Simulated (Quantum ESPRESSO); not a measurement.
# TlBiSe2 (R-3m) in Quantum ESPRESSO: equation of state

How stiff is TlBiSe2 in PBE, and what volume does it want? The cell is scaled to several volumes.

All numbers are computed with Quantum ESPRESSO 7.5; they aren't measurements. Logs are shortened: lines on timing, memory, paths and dates and some standing lists are left out, and cuts for length are marked.

### 1 The structure

It takes space group R-3m (No. 166, trigonal). The conventional cell has a = 4.282 Å, b = 4.282 Å, c = 22.755 Å, α = 90.00°, β = 90.00°, γ = 120.00°. Around Bi (site symmetry -3m) lie 6 Se at 2.97 Å. Tl (site symmetry -3m) has 6 Se at 3.28 Å as nearest neighbours. Se (site symmetry 3m) has 3 Bi at 2.97 Å and 3 Tl at 3.28 Å as nearest neighbours.

The cell comes from a database or a generator and needn't be the stable form of this composition.

### 2 Single point, PBE, 28.31 Å³/atom

pw.in

```
&CONTROL
  calculation = 'scf'
  prefix = 'pwscf'
  outdir = './tmp'
  pseudo_dir = './pseudo'
  tprnfor = .true.
  tstress = .true.
  disk_io = 'nowf'
/
&SYSTEM
  ibrav = 0
  nat = 4
  ntyp = 3
  ecutwfc = 55
  ecutrho = 440
  nbnd = 28
  occupations = 'smearing'
  smearing = 'fd'
  degauss = 0.00367493
/
&ELECTRONS
  conv_thr = 8d-10
  electron_maxstep = 120
  mixing_beta = 0.5
/
ATOMIC_SPECIES
Bi   208.9804 Bi_pbe_v1.uspp.F.UPF
Tl   204.3800 Tl_pbe_v1.2.uspp.F.UPF
Se    78.9710 Se_pbe_v1.uspp.F.UPF
CELL_PARAMETERS angstrom
   2.0974547081    1.2109660403    7.4301417188
  -2.0974547081    1.2109660403    7.4301417188
   0.0000000000   -2.4219320806    7.4301417188
ATOMIC_POSITIONS crystal
Bi     0.0000000000    0.0000000000    0.0000000000
Tl     0.5000000000    0.5000000000    0.5000000000
Se     0.2611963700    0.2611963700    0.2611963700
Se     0.7388036300    0.7388036300    0.7388036300
K_POINTS automatic
7 7 7 0 0 0
```

Potentials or basis: SSSP 1.3 efficiency PBE.

Started as:

```
$ OMP_NUM_THREADS=1 mpirun -n 2 pw.x -nk 2 -in pw.in > pw.out
```

pw.out:

```text
This program is part of the open-source Quantum ESPRESSO suite
     for quantum simulation of materials; please cite
         "P. Giannozzi et al., J. Phys.:Condens. Matter 21 395502 (2009);
         "P. Giannozzi et al., J. Phys.:Condens. Matter 29 465901 (2017);
         "P. Giannozzi et al., J. Chem. Phys. 152 154105 (2020);
     in publications or presentations arising from this work. More details at

     Message from routine setup:
     using ibrav=0 with symmetry is DISCOURAGED, use correct ibrav instead

     K-points division:     npool     =       2
     Subspace diagonalization in iterative solution of the eigenvalue problem:
     a serial algorithm will be used

     G-vector sticks info
     --------------------
     sticks:   dense  smooth     PW     G-vecs:    dense   smooth      PW
     Sum        3945    1969    607               119061    42199    7123

     Using Slab Decomposition

     bravais-lattice index     =            0
     lattice parameter (alat)  =      14.7680  a.u.
     unit-cell volume          =     764.1340 (a.u.)^3
     number of atoms/cell      =            4
     number of atomic types    =            3
     number of electrons       =        40.00
     number of Kohn-Sham states=           28
     kinetic-energy cutoff     =      55.0000  Ry
     charge density cutoff     =     440.0000  Ry
     scf convergence threshold =      8.0E-10
     mixing beta               =       0.5000
     number of iterations used =            8  plain     mixing
     Exchange-correlation= SLA  PW   PBE  PBE
                           (   1   4   3   4   0   0   0)

     celldm(1)=  14.768033  celldm(2)=   0.000000  celldm(3)=   0.000000
     celldm(4)=   0.000000  celldm(5)=   0.000000  celldm(6)=   0.000000

     crystal axes: (cart. coord. in units of alat)
               a(1) = (   0.268392   0.154956   0.950765 )
               a(2) = (  -0.268392   0.154956   0.950765 )
               a(3) = (   0.000000  -0.309912   0.950765 )

     reciprocal axes: (cart. coord. in units 2 pi/alat)
               b(1) = (  1.862950  1.075575  0.350595 )
               b(2) = ( -1.862950  1.075575  0.350595 )
               b(3) = (  0.000000 -2.151149  0.350595 )

     PseudoPot. # 1 for Bi read from file:
     Bi_pbe_v1.uspp.F.UPF
     Pseudo is Ultrasoft + core correction, Zval = 15.0
     Generated by new atomic code, or converted to UPF format
     Using radial grid of  899 points,  6 beta functions with:
                l(1) =   0
                l(2) =   0
                l(3) =   1
                l(4) =   1
                l(5) =   2
                l(6) =   2
     Q(r) pseudized with  6 coefficients,  rinner =    1.000   1.000   1.000
                                                       1.000   1.000

     PseudoPot. # 2 for Tl read from file:
     Tl_pbe_v1.2.uspp.F.UPF
     Pseudo is Ultrasoft + core correction, Zval = 13.0
     Generated by new atomic code, or converted to UPF format
     Using radial grid of  899 points,  6 beta functions with:
                l(1) =   0
                l(2) =   0
                l(3) =   1
                l(4) =   1
                l(5) =   2
                l(6) =   2
     Q(r) pseudized with  6 coefficients,  rinner =    1.100   1.100   1.100
                                                       1.100   1.100

     PseudoPot. # 3 for Se read from file:
     Se_pbe_v1.uspp.F.UPF
     Pseudo is Ultrasoft + core correction, Zval =  6.0
     Generated by new atomic code, or converted to UPF format
     Using radial grid of  877 points,  6 beta functions with:
                l(1) =   0
                l(2) =   0
                l(3) =   1
                l(4) =   1
                l(5) =   2
                l(6) =   2
     Q(r) pseudized with  8 coefficients,  rinner =    1.300   1.300   1.300
                                                       1.300   1.300

     atomic species   valence    mass     pseudopotential
     Bi               15.00   208.98040     Bi( 1.00)
     Tl               13.00   204.38000     Tl( 1.00)
     Se                6.00    78.97100     Se( 1.00)

     12 Sym. Ops., with inversion, found

   Cartesian axes

     site n.     atom                  positions (alat units)
         1        Bi     tau(   1) = (   0.0000000   0.0000000   0.0000000  )
         2        Tl     tau(   2) = (   0.0000000   0.0000000   1.4261479  )
         3        Se     tau(   3) = (   0.0000000   0.0000000   0.7450093  )
         4        Se     tau(   4) = (   0.0000000  -0.0000000   2.1072866  )

     number of k points=    44  Fermi-Dirac smearing, width (Ry)=  0.0037
                       cart. coord. in units 2pi/alat
        k(    1) = (   0.0000000   0.0000000   0.0000000), wk =   0.0058309
        k(    2) = (   0.0000000  -0.3073070   0.0500850), wk =   0.0349854
        k(    3) = (   0.0000000  -0.6146141   0.1001699), wk =   0.0349854
        k(    4) = (   0.0000000  -0.9219211   0.1502549), wk =   0.0349854
        k(    5) = (  -0.2661357  -0.1536535   0.1001699), wk =   0.0349854
        k(    6) = (  -0.2661357  -0.4609606   0.1502549), wk =   0.0699708
[... 36 lines left out ...]
        k(   43) = (   0.0000000  -0.0000000   0.4507647), wk =   0.0116618
        k(   44) = (   0.0000000   1.8438423   0.1502549), wk =   0.0349854

     Dense  grid:   119061 G-vectors     FFT dimensions: ( 100, 100, 100)

     Smooth grid:    42199 G-vectors     FFT dimensions: (  72,  72,  72)

     Check: negative core charge=   -0.000001

     Initial potential from superposition of free atoms

     starting charge      38.9950, renormalised to      40.0000

     negative rho (up, down):  9.420E-02 0.000E+00
     Starting wfcs are   26 randomized atomic wfcs +    2 random wfcs

     Self-consistent Calculation

     iteration #  1     ecut=    55.00 Ry     beta= 0.50
     Davidson diagonalization with overlap
     ethr =  1.00E-02,  avg # of iterations =  6.2

     negative rho (up, down):  9.207E-02 0.000E+00

     total energy              =    -417.29911250 Ry
     estimated scf accuracy    <       0.77605651 Ry

     iteration #  2     ecut=    55.00 Ry     beta= 0.50
     Davidson diagonalization with overlap
     ethr =  1.94E-03,  avg # of iterations =  2.3
[... 19 lines left out ...]
     negative rho (up, down):  9.173E-02 0.000E+00

     total energy              =    -417.56868131 Ry
     estimated scf accuracy    <       0.00140906 Ry

     iteration #  5     ecut=    55.00 Ry     beta= 0.50
     Davidson diagonalization with overlap
     c_bands:  1 eigenvalues not converged
     c_bands:  1 eigenvalues not converged
     ethr =  3.52E-06,  avg # of iterations =  6.5

     negative rho (up, down):  9.163E-02 0.000E+00

     total energy              =    -417.56906070 Ry
     estimated scf accuracy    <       0.00015649 Ry

     iteration #  6     ecut=    55.00 Ry     beta= 0.50
     Davidson diagonalization with overlap
     ethr =  3.91E-07,  avg # of iterations =  5.5
[... 42 lines left out ...]
     iteration # 11     ecut=    55.00 Ry     beta= 0.50
     Davidson diagonalization with overlap
     ethr =  3.67E-12,  avg # of iterations =  3.9

     negative rho (up, down):  9.155E-02 0.000E+00

     End of self-consistent calculation

          k = 0.0000 0.0000 0.0000 (  5301 PWs)   bands (ev):

   -14.9034 -14.9034 -14.9008 -14.8880 -14.8880  -6.1336  -4.4719  -2.6653
    -2.6653  -2.6271  -2.5863  -2.5863  -1.1614   2.6778   6.0649   6.1189
     6.1189   6.7956   6.7956   8.3471   8.4113   9.9005   9.9005  13.4909
    14.0312  14.0312  14.6811  15.0393

          k = 0.0000-0.3073 0.0501 (  5286 PWs)   bands (ev):

   -14.9068 -14.8998 -14.8981 -14.8899 -14.8876  -5.9568  -4.4190  -2.6622
    -2.6471  -2.6138  -2.5894  -2.5768  -1.2394   2.4180   5.3005   5.7615
     6.0496   6.7469   6.7764   7.5408   9.4608  10.3350  10.8556  12.4368
    13.1530  13.5422  14.1351  15.2221
[... 127 lines left out ...]
          k = 0.0000 0.9219-0.0000 (  5269 PWs)   bands (ev):

   -14.9236 -14.8985 -14.8954 -14.8831 -14.8758  -4.7730  -4.3682  -2.6773
    -2.6142  -2.5795  -2.5591  -2.4708  -2.2476   2.4800   3.2726   4.8212
     5.5800   5.9913   6.4517   6.8840   9.8460  10.9221  11.2169  12.3597
    13.0929  13.2230  13.9973  15.0546

          k = 0.0000 0.6146 0.0501 (  5267 PWs)   bands (ev):

   -14.9158 -14.8962 -14.8955 -14.8885 -14.8829  -5.4568  -4.3249  -2.6654
    -2.6154  -2.5865  -2.5863  -2.5148  -1.6489   2.2202   3.9319   5.1774
     6.1438   6.2664   6.5876   7.3691  10.0059  10.6337  11.1058  12.2394
    12.9229  13.2189  13.7781  15.0601

          k =-0.2661-0.1537 0.2504 (  5278 PWs)   bands (ev):

   -14.9068 -14.8998 -14.8980 -14.8899 -14.8876  -5.9310  -4.4861  -2.6669
    -2.6472  -2.6136  -2.5892  -2.5846  -1.1116   2.2848   5.5117   5.7453
     5.8598   6.7502   6.9078   7.3330   9.7906  10.5373  10.6980  12.2992
    12.8190  13.1000  14.6638  15.0935
[... 85 lines left out ...]
          k = 0.0000-0.3073 0.3506 (  5269 PWs)   bands (ev):

   -14.9068 -14.8998 -14.8980 -14.8899 -14.8876  -5.9153  -4.5192  -2.6806
    -2.6470  -2.6146  -2.5989  -2.5893  -1.0241   2.3155   4.9826   5.6901
     5.8360   6.8789   7.3840   8.0809   9.1275  10.1003  10.2132  12.5881
    13.0881  13.6062  14.0178  15.5151

          k = 0.0000 1.5365 0.0501 (  5254 PWs)   bands (ev):

   -14.9158 -14.8962 -14.8955 -14.8885 -14.8829  -5.4363  -4.3237  -2.7292
    -2.6247  -2.6151  -2.5869  -2.5864  -1.5060   2.4058   4.1823   5.1044
     5.1909   6.4399   6.7653   7.6161   9.5036  10.5912  11.2222  12.3617
    12.8518  13.6971  13.8451  16.1303

          k = 0.0000 1.2292 0.1002 (  5256 PWs)   bands (ev):

   -14.9236 -14.8984 -14.8954 -14.8831 -14.8758  -4.8080  -4.2790  -2.7547
    -2.6269  -2.6137  -2.5796  -2.5592  -2.0938   2.4186   3.8601   4.7509
     4.9459   5.7117   6.6299   7.3064   9.4590  10.7010  11.2456  12.4870
    12.9019  13.7390  14.0368  16.2346

          k =-0.2661-0.1537 0.4007 (  5279 PWs)   bands (ev):

   -14.9068 -14.8998 -14.8980 -14.8899 -14.8876  -5.9069  -4.5418  -2.6767
    -2.6471  -2.6139  -2.5959  -2.5892  -0.9912   2.2236   5.2467   5.7052
     5.8339   6.8226   7.2527   7.5305   9.7858  10.1832  10.4617  12.2828
    12.9106  13.1428  14.4365  15.4255
[... 22 lines left out ...]
          k = 0.0000-0.0000 0.4508 (  5272 PWs)   bands (ev):

   -14.9034 -14.9034 -14.9008 -14.8879 -14.8879  -6.0710  -4.6461  -2.6653
    -2.6653  -2.6272  -2.5863  -2.5863  -0.8012   2.1781   6.1684   6.1684
     6.5360   6.6904   6.6904   7.6006   9.4850  10.1899  10.1899  11.8954
    13.1903  13.1903  15.0714  15.3218

          k = 0.0000 1.8438 0.1503 (  5274 PWs)   bands (ev):

   -14.9068 -14.8998 -14.8980 -14.8899 -14.8876  -5.8996  -4.5567  -2.6832
    -2.6471  -2.6144  -2.6007  -2.5893  -0.9526   2.2352   5.0392   5.6823
     5.8302   6.8787   7.3728   7.9438   9.4328   9.9664  10.3132  12.4780
    12.9280  13.3681  14.2078  15.5495

     the Fermi energy is     8.3812 ev

!    total energy              =    -417.56912848 Ry
     estimated scf accuracy    <          1.6E-10 Ry
     smearing contrib. (-TS)   =      -0.00003080 Ry
     internal energy E=F+TS    =    -417.56909769 Ry

     The total energy is F=E-TS. E is the sum of the following terms:
     one-electron contribution =     -84.49264242 Ry
     hartree contribution      =      67.87116694 Ry
     xc contribution           =    -186.20306438 Ry
     ewald contribution        =    -214.74455783 Ry

     convergence has been achieved in  11 iterations

     negative rho (up, down):  9.155E-02 0.000E+00

     Forces acting on atoms (cartesian axes, Ry/au):

     atom    1 type  1   force =     0.00000000    0.00000000    0.00000000
     atom    2 type  2   force =    -0.00000000    0.00000000   -0.00000000
     atom    3 type  3   force =    -0.00000000    0.00000000   -0.01573350
     atom    4 type  3   force =     0.00000000   -0.00000000    0.01573350

     Total force =     0.022251     Total SCF correction =     0.000028

     Computing stress (Cartesian axis) and pressure

     negative rho (up, down):  9.155E-02 0.000E+00
          total   stress  (Ry/bohr**3)                   (kbar)     P=       42.95
   0.00029504   0.00000000  -0.00000000           43.40        0.00       -0.00
  -0.00000000   0.00029504   0.00000000           -0.00       43.40        0.00
   0.00000000  -0.00000000   0.00028589            0.00       -0.00       42.06

=------------------------------------------------------------------------------=
   JOB DONE.
=------------------------------------------------------------------------------=
```

Wall time 3.2 min (2 MPI ranks of Arm Neoverse V2, shared host); peak memory 0.78 GiB.

What came out:

```yaml
Free_energy: -5681.3174 eV
Pressure: 4.3 GPa
Largest_force: 0.405 eV/Å
Band_gap_on_the_k_mesh: 0.06 eV, direct
```

Caveat: spin-orbit coupling is left out, which as a rule narrows the gap of such compounds by several tenths of an eV; an odd mesh through Γ misses points on the zone boundary, where band edges often lie.

### 3 Single point, PBE, 28.91 Å³/atom

Edit pw.in of step 2 so:

```diff
@@ -30,5 +30,5 @@
 CELL_PARAMETERS angstrom
-   2.0974547081    1.2109660403    7.4301417188
-  -2.0974547081    1.2109660403    7.4301417188
-   0.0000000000   -2.4219320806    7.4301417188
+   2.1122260025    1.2194942512    7.4824683845
+  -2.1122260025    1.2194942512    7.4824683845
+   0.0000000000   -2.4389885023    7.4824683845
 ATOMIC_POSITIONS crystal
```

Potentials or basis: SSSP 1.3 efficiency PBE.

Started as:

```
$ OMP_NUM_THREADS=1 mpirun -n 2 pw.x -nk 2 -in pw.in > pw.out
```

Run time: 2.9 min. Hardware: 2 MPI ranks of Arm Neoverse V2, shared host; peak memory 0.78 GiB.

It converged, with:

```yaml
Free_energy: -5681.3744 eV
Pressure: 3.0 GPa
Largest_force: 0.293 eV/Å
Band_gap_on_the_k_mesh: 0.11 eV, direct
```

Caveat: spin-orbit coupling is left out, which as a rule narrows the gap of such compounds by several tenths of an eV; an odd mesh through Γ misses points on the zone boundary, where band edges often lie.

### 4 Single point, PBE, 29.51 Å³/atom

Edit pw.in of step 3 so:

```diff
@@ -30,5 +30,5 @@
 CELL_PARAMETERS angstrom
-   2.1122260025    1.2194942512    7.4824683845
-  -2.1122260025    1.2194942512    7.4824683845
-   0.0000000000   -2.4389885023    7.4824683845
+   2.1267935388    1.2279048221    7.5340732455
+  -2.1267935388    1.2279048221    7.5340732455
+   0.0000000000   -2.4558096442    7.5340732455
 ATOMIC_POSITIONS crystal
```

Started as:

```
$ OMP_NUM_THREADS=1 mpirun -n 2 pw.x -nk 2 -in pw.in > pw.out
```

Run time: 2.8 min. Hardware: 2 MPI ranks of Arm Neoverse V2, shared host; peak memory 0.78 GiB.

It converged, with:

```
Free energy            : -5681.4133 eV
Pressure               : 1.9 GPa
Largest force          : 0.190 eV/Å
Band gap on the k mesh : 0.16 eV, direct
```

Caveat: spin-orbit coupling is left out, which as a rule narrows the gap of such compounds by several tenths of an eV; an odd mesh through Γ misses points on the zone boundary, where band edges often lie.

### 5 Single point, PBE, 30.12 Å³/atom

Edit pw.in of step 4 so:

```diff
@@ -30,5 +30,5 @@
 CELL_PARAMETERS angstrom
-   2.1267935388    1.2279048221    7.5340732455
-  -2.1267935388    1.2279048221    7.5340732455
-   0.0000000000   -2.4558096442    7.5340732455
+   2.1411642013    1.2362017280    7.5849806900
+  -2.1411642013    1.2362017280    7.5849806900
+   0.0000000000   -2.4724034560    7.5849806900
 ATOMIC_POSITIONS crystal
```

Started as:

```
$ OMP_NUM_THREADS=1 mpirun -n 2 pw.x -nk 2 -in pw.in > pw.out
```

Run time: 2.8 min. Hardware: 2 MPI ranks of Arm Neoverse V2, shared host; peak memory 0.84 GiB.

It converged, with:

- Free energy: -5681.4358 eV
- Pressure: 0.9 GPa
- Largest force: 0.094 eV/Å
- Band gap on the k mesh: 0.21 eV, direct

Caveat: spin-orbit coupling is left out, which as a rule narrows the gap of such compounds by several tenths of an eV; an odd mesh through Γ misses points on the zone boundary, where band edges often lie.

### 6 Single point, PBE, 30.72 Å³/atom

Edit pw.in of step 5 so:

```diff
@@ -30,5 +30,5 @@
 CELL_PARAMETERS angstrom
-   2.1411642013    1.2362017280    7.5849806900
-  -2.1411642013    1.2362017280    7.5849806900
-   0.0000000000   -2.4724034560    7.5849806900
+   2.1553445099    1.2443887330    7.6352138141
+  -2.1553445099    1.2443887330    7.6352138141
+   0.0000000000   -2.4887774660    7.6352138141
 ATOMIC_POSITIONS crystal
```

Potentials or basis: SSSP 1.3 efficiency PBE.

Started as:

```
$ OMP_NUM_THREADS=1 mpirun -n 2 pw.x -nk 2 -in pw.in > pw.out
```

Run time: 2.8 min. Hardware: 2 MPI ranks of Arm Neoverse V2, shared host; peak memory 0.86 GiB.

The run converged. Its results:

```
Free energy            : -5681.4437 eV
Pressure               : -0.1 GPa
Largest force          : 0.006 eV/Å
Band gap on the k mesh : 0.25 eV, direct
```

Caveat: spin-orbit coupling is left out, which as a rule narrows the gap of such compounds by several tenths of an eV; an odd mesh through Γ misses points on the zone boundary, where band edges often lie.

### 7 Single point, PBE, 31.32 Å³/atom

Edit pw.in of step 6 so:

```diff
@@ -30,5 +30,5 @@
 CELL_PARAMETERS angstrom
-   2.1553445099    1.2443887330    7.6352138141
-  -2.1553445099    1.2443887330    7.6352138141
-   0.0000000000   -2.4887774660    7.6352138141
+   2.1693406457    1.2524694057    7.6847945139
+  -2.1693406457    1.2524694057    7.6847945139
+   0.0000000000   -2.5049388115    7.6847945139
 ATOMIC_POSITIONS crystal
```

Started as:

```
$ OMP_NUM_THREADS=1 mpirun -n 2 pw.x -nk 2 -in pw.in > pw.out
```

Wall time 3.1 min (2 MPI ranks of Arm Neoverse V2, shared host); peak memory 0.86 GiB.

Results (log left out):

```yaml
Free_energy: -5681.4385 eV
Pressure: -0.9 GPa
Largest_force: 0.076 eV/Å
Band_gap_on_the_k_mesh: 0.29 eV, direct
```

Caveat: spin-orbit coupling is left out, which as a rule narrows the gap of such compounds by several tenths of an eV; an odd mesh through Γ misses points on the zone boundary, where band edges often lie.

### 8 Single point, PBE, 31.92 Å³/atom

Edit pw.in of step 7 so:

```diff
@@ -30,5 +30,5 @@
 CELL_PARAMETERS angstrom
-   2.1693406457    1.2524694057    7.6847945139
-  -2.1693406457    1.2524694057    7.6847945139
-   0.0000000000   -2.5049388115    7.6847945139
+   2.1831584746    1.2604471330    7.7337435693
+  -2.1831584746    1.2604471330    7.7337435693
+   0.0000000000   -2.5208942659    7.7337435693
 ATOMIC_POSITIONS crystal
```

Started as:

```
$ OMP_NUM_THREADS=1 mpirun -n 2 pw.x -nk 2 -in pw.in > pw.out
```

Wall time 3.2 min (2 MPI ranks of Arm Neoverse V2, shared host); peak memory 0.88 GiB.

Results (log left out):

```
Free energy            : -5681.4215 eV
Pressure               : -1.6 GPa
Largest force          : 0.153 eV/Å
Band gap on the k mesh : 0.32 eV, direct
```

Caveat: spin-orbit coupling is left out, which as a rule narrows the gap of such compounds by several tenths of an eV; an odd mesh through Γ misses points on the zone boundary, where band edges often lie.

### 9 Equation of state, PBE

Potentials or basis: SSSP 1.3 efficiency PBE.

This step only gathers the single runs of the series.

Results:

```
Equilibrium volume                        : 30.77 Å³/atom
Bulk modulus at fixed shape and positions : 44 GPa
Pressure derivative of the bulk modulus   : 4.5
```

Energy against volume, from the lowest point:
| volume (Å³/atom) | energy (meV/atom) |
| --- | --- |
| 28.308 | 31.58 |
| 28.911 | 17.32 |
| 29.513 | 7.60 |
| 30.115 | 1.98 |
| 30.717 | 0.00 |
| 31.320 | 1.31 |
| 31.922 | 5.56 |

Caveat: the cell was scaled at fixed shape and fractional positions, which overstates the stiffness of a crystal with free parameters, most of all of layers and chains; spin-orbit coupling is left out, which moves the levels of the heavy elements.
